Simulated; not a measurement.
**YHSe: the cell at several levels of theory**

One table from this session's results is given with a row withheld; the runs are named, their logs left out.

Program: an electronic-structure code. PAW datasets, plane waves, zero pressure. The values are computed, spin-unpolarised, and not measurements.

## The cell

It is hexagonal, P-6m2 (No. 187); a = 3.841 Å, c = 3.916 Å in the conventional setting, 16.68 Å³ an atom. Y has 3 H at 2.22 Å and 6 Se at 2.96 Å; H has 3 Y at 2.22 Å and 6 Se at 2.96 Å; Se has 6 Y at 2.96 Å and 6 H at 2.96 Å.

As a file:

```cif
data_structure
_symmetry_space_group_name_H-M 'P 1'
_symmetry_Int_Tables_number 1
_cell_length_a 3.8409
_cell_length_b 3.8409
_cell_length_c 3.9155
_cell_angle_alpha 90.000
_cell_angle_beta 90.000
_cell_angle_gamma 120.000
_cell_volume 50.03
loop_
_atom_site_label
_atom_site_type_symbol
_atom_site_fract_x
_atom_site_fract_y
_atom_site_fract_z
_atom_site_occupancy
Y1 Y 0.00000 0.00000 0.00000 1
H1 H 0.33333 0.66667 0.00000 1
Se1 Se 0.66667 0.33333 0.50000 1
```

The first run:

Contents of input.yaml:

```yaml
crystal:
  lattice:
    - [3.8409313358, 0.0, 0.0]
    - [-1.9204656679, 3.326344111, 0.0]
    - [0.0, 0.0, 3.91554956]
  atoms:
    - { symbol: "Y", position: [0.0, 0.0, 0.0] }
    - { symbol: H, position: [0.33333333, 0.66666667, 0.0] }
    - { symbol: Se, position: [0.66666667, 0.33333333, 0.5] }
kpoints:
  mp_grid: { grid: [12, 12, 6] }
hamiltonian:
  xc: pbe
scf:
  occupations: { method: fermi_dirac, width: 0.02 }
relax:
  f_tol: 0.005
  cell: {}
```

Launch:

```sh
$ dft run input.yaml --threads 2 --pin off --max-ram 2211MiB --backend cpu --events-out ev --progress --plain --runs-dir out
```

Steps of the session up to this table: Relaxation with PBE; r2SCAN: cell and atoms; PBEsol: cell and atoms; LDA: cell and atoms; Relaxing with HSE06.

One of the session's tables, all rows but one given; the rest of the session is left out.

It belongs to the step «The cells side by side». 

```
 level  a (Å)  c (Å)  volume (Å³/atom)
   PBE  3.844  3.917            16.710
r2SCAN  3.839  3.919            16.672
PBEsol  3.795  3.851            16.008
   LDA      ?      ?                 ?
 HSE06  3.828  3.902            16.510
```

Q: Estimate the row for LDA from the others.

**Answer.** a (Å): 3.764; c (Å): 3.815; volume (Å³/atom): 15.600. In the column «a (Å)» it is the lowest.

In words: From the start to the first minimum the volume moved by +0.2 %. The volume runs from LDA (least) to PBE (most), a spread of 7.1 %, or 2.3 % in length if all axes shared it alike. The meshes differ: PBE 12×12×6, r2SCAN 12×12×6, PBEsol 12×12×6, LDA 12×12×6, HSE06 6×6×4.

Wall time of the runs with 3 atoms in the input: PBE relaxation, 19 s; PBEsol relaxation, 25 s; LDA relaxation, 30 s; r2SCAN relaxation, 46 s; HSE06 relaxation, 2.5 min. They ran on 2 threads of Arm Neoverse N1. Each time covers all that its run computed. The hosts were shared with other jobs. The program was a development build.
